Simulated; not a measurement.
Al-27 fingerprints of the forms of AlH3

Method: Kohn–Sham DFT, r2SCAN, plane waves and PAW, scalar-relativistic, 500 eV cutoff. Q(Al-27) = 146.6 mb, I = 5/2. The cells come from the Materials Project (computed, not necessarily observed phases), with the atoms as given or relaxed (PBE, cell held). Spin–orbit coupling is left out.

Q: Rank the structures by their largest Al-27 |C_Q|, smallest first.
A. Fd-3m, 16 atoms in the cell run; Al site: 6 H at 1.71 Å
B. Cmcm, 24 atoms in the cell run; Al sites: (1) 6 H at 1.71–1.72 Å. (2) 6 H at 1.71–1.72 Å.

A: A (0.372 MHz), B (0.680 MHz).

Cost: of two timed runs behind this (inputs of 16 to 24 atoms), the shorter took 15 s of wall time and the longer 49 s, on one thread of Arm Neoverse V1. The hosts were shared, so the times are rough. The program was a development build.
